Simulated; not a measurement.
YbTl: a sweep of one setting

```xyz
2
Lattice="3.8260 0.0000 0.0000 0.0000 3.8260 0.0000 0.0000 0.0000 3.8260" Properties=species:S:1:pos:R:3 pbc="T T T"
Yb    1.9130    1.9130    1.9130
Tl    0.0000    0.0000    0.0000
```

Atom numbers follow the list: Yb1, Tl2.

The cell is COD entry 1527557, as deposited and not checked against the literature; nothing was relaxed.

Where the f shell is localised, expect the real compound to differ from this run without U.

No spin–orbit coupling, which matters for the heavy atoms here.

The calculation used an electronic-structure code, DFT, PBE, PAW with the program's default frozen-core files, scalar-relativistic.

The runs use a Γ-centred 10×10×10 k mesh, Fermi–Dirac smearing of 0.05 eV, cutoff 420 eV, no spin polarisation. One setting is then changed at a time.

```tsv
k mesh	free energy less the base's (meV/atom)	P (GPa)
10×10×10 (base)	0.0	1.00
3×3×3	2.7	-0.39
5×5×5	38.7	1.63
8×8×8	2.7	?
14×14×14	1.1	?
```

**Question.** Give the missing entry: row "8×8×8", column "P (GPa)".

**Answer.** 0.83.

**Question.** Give the missing entry: row "14×14×14", column "P (GPa)".

**Answer.** 0.92.

Timing: 5 timed runs behind this (inputs of 2 atoms) took 3.6 to 16 s of wall time each (median 5.5 s), on one thread (processor not recorded). The program was a development build.
